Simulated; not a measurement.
Runs of the program on CaHI. Symmetry: P4/nmm, No. 129, tetragonal system. Conventional cell: a = 4.071 Å, b = 4.071 Å, c = 8.941 Å, α = 90.00°, β = 90.00°, γ = 90.00°. Around I (site symmetry 4mm) lie 4 Ca at 3.23 Å and 4 H at 3.55 Å. Ca (site symmetry 4mm) has 4 H at 2.49 Å as nearest neighbours. H (site symmetry -4m2) is surrounded by 4 Ca at 2.49 Å.

```tsv
task	level	cutoff (eV)	basis error allowed	gap on the mesh (eV)	pressure (GPa)	largest force (eV/Å)
single point	PBEsol	154	0.001 eV/atom	3.25	-2.8	0.85
band structure	LDA	139	0.002 eV/atom	3.18	(b)	0.83
band structure	r2SCAN	140	0.002 eV/atom	3.85	-1.4	0.92
band structure	PBEsol	139	0.002 eV/atom	3.25	-2.8	(a)
```

Alike in all rows: potentials or basis all-electron LAPW, scalar-relativistic; no spin polarisation; cell as given; k mesh 7 × 7 × 3; smearing fermi-dirac 0.05 eV.

Problem. Fill in the values left out.

Solution. (a) 0.86; (b) -4.2.

Caveats: spin-orbit coupling is left out, which moves the levels of the heavy elements; an odd mesh through Γ misses points on the zone boundary, where band edges often lie (some runs).

A k mesh can miss the band edges, and the runs leave out spin-orbit coupling on I.

Not every run made on this cell is shown here.

Wall times with 6 atoms in the input: PBEsol single point, 3.1 s; LDA band structure, 16 s; PBEsol band structure, 19 s; r2SCAN band structure, 21 s. They ran on 4 threads of Intel Xeon 6975P-C (Granite Rapids) or Intel Xeon at 2.5 GHz (Skylake/Cascade Lake). This isn't a like-for-like benchmark. The hosts were shared with other jobs. The program was a development build.
